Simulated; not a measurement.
BaO: stiffness from a series of strains

```xyz
2
Lattice="0.0000 2.7500 2.7500 2.7500 0.0000 2.7500 2.7500 2.7500 0.0000" Properties=species:S:1:pos:R:3 pbc="T T T"
Ba    0.0000    0.0000    0.0000
O     2.7500    2.7500    2.7500
```

Atom numbers follow the list: Ba1, O2.

Conventional cell: a = 5.500 Å, b = 5.500 Å, c = 5.500 Å, α = 90.00°, β = 90.00°, γ = 90.00°. Around Ba (atom 1) lie 6 O at 2.75 Å. O (atom 2) has 6 Ba at 2.75 Å as nearest neighbours.

The geometry is COD entry 5910030, unchecked; take it as a test cell. It differs from other determinations.

Spin–orbit coupling is left out, though it moves levels of the heavy atoms by tenths of an eV or more.

These are results of DFT, LDA, all-electron LAPW, scalar-relativistic, not measurements.

Settings: a Γ-centred 8×8×8 k mesh, Fermi–Dirac smearing of 0.02 eV, basis error target 0.5 meV/atom, no spin polarisation.

The strain is applied along the Cartesian axes of the cell as listed (the other components stay zero). Fractional coordinates are held (clamped ions).

σ is the change of stress from the unstrained cell, whose pressure is -2.85 GPa (positive in compression); in σ tension is positive, so slopes are stress–strain coefficients at that pressure.

Only quantities that a quadratic follows smoothly over the whole series are listed; rougher ones are left out.

```
    εzz  σzz (GPa)  σxx (GPa)
-0.0300      -4.60      -1.50
-0.0200      -2.87      -0.97
 0.0000       0.00       0.00
 0.0100       1.17       0.45
 0.0200       2.19       0.87
 0.0300       3.07       1.27
```

Question: Fit the series and read off the stiffness at zero strain.

Answer: Least-squares fits y = p0 + p1 x + p2 x² to the rows give σzz (GPa): p1 = 127, p2 = -840; σxx (GPa): p1 = 46.1, p2 = -130. So C11 = 127 GPa and C12 = 46 GPa, which gives B = (C11 + 2 C12)/3 = 73 GPa.

Question: One run, at εzz = -0.0100, is withheld. Predict its row.

Answer: The fits give -1.37, -0.47; the run gave -1.34, -0.47.

Timing: 7 timed runs behind this (inputs of 2 atoms) took 6.6 to 12 s of wall time each (median 11 s), on one thread of Intel Xeon 6975P-C (Granite Rapids) or Intel Xeon Platinum 8488C (Sapphire Rapids). Launch command: `dft run input.yaml --threads 1 --pin off --max-ram 3072MiB --backend cpu --events-out ev --progress --plain --runs-dir out`. The hosts were shared with other jobs. The program was a development build.
